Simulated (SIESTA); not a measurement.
VO2 under changes of volume

One of the cells (10.076 Å³/atom); the others are scaled copies at fixed shape and fractional positions:

```
V O
1.0
     5.40000    0.00000    0.00000
     0.00000    4.47472    0.00000
    -2.02313    0.00000    5.00382
V O
4 8
Direct
  0.24917 0.00422 0.24518
  0.75083 0.50422 0.25482
  0.75083 0.99578 0.75482
  0.24917 0.49578 0.74518
  0.40081 0.29863 0.10095
  0.59919 0.79863 0.39905
  0.59919 0.70137 0.89905
  0.40081 0.20137 0.60095
  0.10015 0.79831 0.90094
  0.89985 0.29831 0.59906
  0.89985 0.20169 0.09906
  0.10015 0.70169 0.40094
```

The cell is a database's computed one.

* Program: SIESTA 5.4.2
* Functional: revPBE
* Potentials or basis: PseudoDojo 0.4 standard (PBE files)
* Basis: DZP (energy shift 0.002 Ry)
* Grid cutoff: 800 Ry
* Energy shift: 0.002 Ry
* k mesh: 4 × 4 × 4
* Occupations: fermi-dirac, width 0.05 eV
* Spin: collinear spin, ferromagnetic start
* Starting moments: [2.0, 2.0, 2.0, 2.0, 0.0, 0.0, 0.0, 0.0, 0.0, 0.0, 0.0, 0.0] μB

| volume (Å³/atom) | energy over the lowest point (meV/atom) | pressure (GPa) | largest force (eV/Å) |
| --- | --- | --- | --- |
| 9.665 | 17.98 | 12.7 | 0.383 |
| 9.870 | ? | ? | ? |
| 10.076 | 0.00 | 1.9 | 0.340 |
| 10.281 | 0.57 | -2.6 | 0.321 |
| 10.487 | 6.64 | -6.6 | 0.301 |

Q: What does the run at 9.870 Å³/atom give?

A: Energy over the lowest point 5.54 meV/atom; pressure 7.0 GPa; largest force 0.361 eV/Å.

Worked out: A Birch-Murnaghan fit of order 2 (a polynomial in V^(-2/3)) to the other rows has its minimum at 10.16 Å³/atom with B0 = V·E''(V) = 227 GPa at fixed shape and positions, which overstates the stiffness. It gives 5.62 meV/atom at 9.870 Å³/atom, against the run's 5.54, and -dE/dV = 6.9 GPa, against 7.0.

Energies are extrapolated to zero smearing.

Caveats: semicore shells carry a single zeta, which can move pressures by several GPa and volumes by a few percent; the potentials were made for another functional, which shifts forces and pressure; the basis of atomic orbitals isn't converged, which shifts pressures, moduli and gaps.

Timing: 5 timed runs behind this (revPBE single point; inputs of 12 atoms) took 9.4 to 11 min of wall time each (median 9.8 min), on one thread of Arm Neoverse V1. Launch command of the longest: `siesta VO2.fdf > VO2.out 2>&1`. The hosts were shared, so the times are rough.
